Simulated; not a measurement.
K2Se, DFT, LDA, all-electron PAW with datasets made for the crystal, scalar-relativistic, run on 1 thread of Arm Neoverse V1 on a shared host.

The geometry is COD entry 1011376, unchecked; take it as a test cell. The listed cell was then made from it by scaling, straining or moving an atom.

Command: `dft run input.yaml --threads 1 --pin off --max-ram 4096MiB --backend cpu --events-out ev --progress --plain --runs-dir out`

```yaml
crystal:
  lattice:
    - [0.0, 3.7861287765, 3.7861287765]
    - [3.7861287765, 0.0, 3.7861287765]
    - [3.7861287765, 3.7861287765, 0.0]
  atoms:
    - { symbol: K, position: [0.25, 0.25, 0.25] }
    - { symbol: K, position: [0.75, 0.75, 0.75] }
    - { symbol: Se, position: [0.0, 0.0, 0.0] }
kpoints:
  mp_grid: { grid: [6, 6, 6] }
scf:
  occupations: { method: fermi_dirac, width: 0.03 }
hamiltonian:
  xc: lda
  pseudopotentials: { kind: all_electron, datasets: crystal }
output:
  forces: true
  stress: true
  eigenvalues: true
  efg: { contact_densities: true }
```

**Question.** How large is the problem that the program sets up?

**Answer.** 16 irreducible k-points, 725 plane waves at Γ, 16 bands.

**Question.** Estimate the wall time and the peak memory.

**Answer.** 3.8 s of wall time for 8 SCF iterations, with a peak of 0.38 GiB. Times on shared machines scatter by tens of per cent.

**Question.** And the same cell and mesh by frozen-core PAW, asked for forces, stress, eigenvalues, efg, on the same hardware?

**Answer.** 3.2 s, peak memory 0.37 GiB.
